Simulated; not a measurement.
Start of a relaxation, (010) slab as cut from the bulk (TiAl2, Cmmm (No. 65), (0 1 0) face):

```xyz
12
Lattice="3.9333 0.0000 0.0000 0.0000 4.0077 0.0000 0.0000 0.0000 25.2539" Properties=species:S:1:pos:R:3 pbc="T T T"
Al    1.9666    0.0000    7.5000
Al    0.0000    2.0039    7.5000
Ti    0.0000    0.0000    9.3956
Al    1.9666    2.0039    9.6007
Al    0.0000    2.0039   11.4740
Ti    1.9666    0.0000   11.6792
Al    0.0000    0.0000   13.5747
Al    1.9666    2.0039   13.5747
Ti    1.9666    0.0000   15.4703
Al    0.0000    2.0039   15.6755
Al    1.9666    2.0039   17.5487
Ti    0.0000    0.0000   17.7539
```

The calculation used an electronic-structure code, DFT PBE, scalar-relativistic, plane waves, PAW. Cutoff 420 eV; k points 9×9×1 on the computed 12-atom cell (Γ-centred); Gaussian smearing, width 0.10 eV; no spin polarisation. A dipole correction removes the field between periodic images along c.

All atoms are free. The cell is fixed. Force threshold 0.02 eV/Å.

Question: Where does it end?

Answer: The energy falls by 0.087 eV in 4 steps, to:

```
CELL_PARAMETERS angstrom
3.93327 0.00000 0.00000
0.00000 4.00775 0.00000
0.00000 0.00000 25.25392
ATOMIC_POSITIONS crystal
Al 0.50000 0.00000 0.29546
Al 0.00000 0.50000 0.29529
Ti 0.00000 0.00000 0.37302
Al 0.50000 0.50000 0.37885
Al 0.00000 0.50000 0.45420
Ti 0.50000 0.00000 0.46238
Al 0.00000 0.00000 0.53820
Al 0.50000 0.50000 0.53782
Ti 0.50000 0.00000 0.61454
Al 0.00000 0.50000 0.62269
Al 0.50000 0.50000 0.69818
Ti 0.00000 0.00000 0.69864
```

Cost: 1 run of about 7.6 core-minutes, on Intel Xeon Processor @ 2.50GHz (Skylake/Cascade Lake) (shared hosts).